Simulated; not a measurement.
**Cu2SnS3: single point with PBE**

The system is Cu2SnS3.

```xyz
6
Lattice="-1.9364 5.7451 2.6901 1.9364 -5.7451 2.6901 1.9364 5.7451 -2.6901" Properties=species:S:1:pos:R:3 pbc="T T T"
Sn    1.9526    0.0204    2.5529
Cu    0.0069    1.9466    0.0257
Cu    0.0124    9.5228    0.0521
S    -0.0124    0.0093    4.1335
S     1.9625    2.0282    1.2619
S     1.9305   -2.0855    1.3257
```

The cell comes from a database or a generator and needn't be the stable form of this composition.

The cell isn't the ideal one: atoms moved at random, drawn with an rms of 0.05 Å.

```yaml
Program: an electronic-structure code
Task: single point
Functional: PBE
Potentials_or_basis: built-in PAW
Cutoff: "420 eV (not typed: the program's choice for these potentials)"
k_mesh: 8 × 8 × 8
Occupations: fermi-dirac, width 0.05 eV
Spin: no spin polarisation
```

The pressure is 2.7 GPa and the largest force is 0.802 eV/Å. The band gap on the k mesh is none (metal or under the smearing width).

Forces on the atoms (eV/Å):
```
Sn  -0.184 -0.407 -0.061
Cu   0.085 -0.245  0.268
Cu  -0.064  0.053  0.075
S    0.214 -0.188  0.518
S   -0.135  0.251 -0.208
S    0.084  0.535 -0.592
```

Stress tensor (GPa, compression positive):
```
 2.16 -0.02  0.26
-0.02  2.99 -0.95
 0.26 -0.95  3.01
```

Levels at points of the mesh, in eV from the Fermi level:
```
              k point  band 32  band 33  band 34  band 35  band 36  band 37  band 38  band 39
   (0.00, 0.00, 0.00)    -1.37    -0.55    -0.29    -0.22    -0.03     1.77     3.44     3.66
  (0.00, 0.00, -0.50)    -2.01    -1.73    -1.56    -1.37     1.06     1.37     2.79     3.55
  (0.00, -0.50, 0.00)    -1.84    -1.56    -1.03    -1.02     0.46     2.56     3.37     4.00
 (0.00, -0.50, -0.50)    -1.20    -1.00    -0.86    -0.70     0.33     2.12     2.93     3.59
  (-0.50, 0.00, 0.00)    -1.22    -0.98    -0.84    -0.76     0.34     2.12     2.94     3.64
 (-0.50, 0.00, -0.50)    -1.83    -1.54    -1.03    -1.03     0.45     2.52     3.39     4.07
 (-0.50, -0.50, 0.00)    -1.99    -1.73    -1.55    -1.38     1.07     1.37     2.76     3.55
(-0.50, -0.50, -0.50)    -1.62    -1.01    -0.97    -0.08     0.45     1.29     3.37     3.45
```

Run time: 37 s on 2 threads of INTEL(R) XEON(R) PLATINUM 8581C CPU @ 2.10GHz (Emerald Rapids), on a shared host, peak memory 1.1 GiB.

Caveat: the run has no spin polarisation.
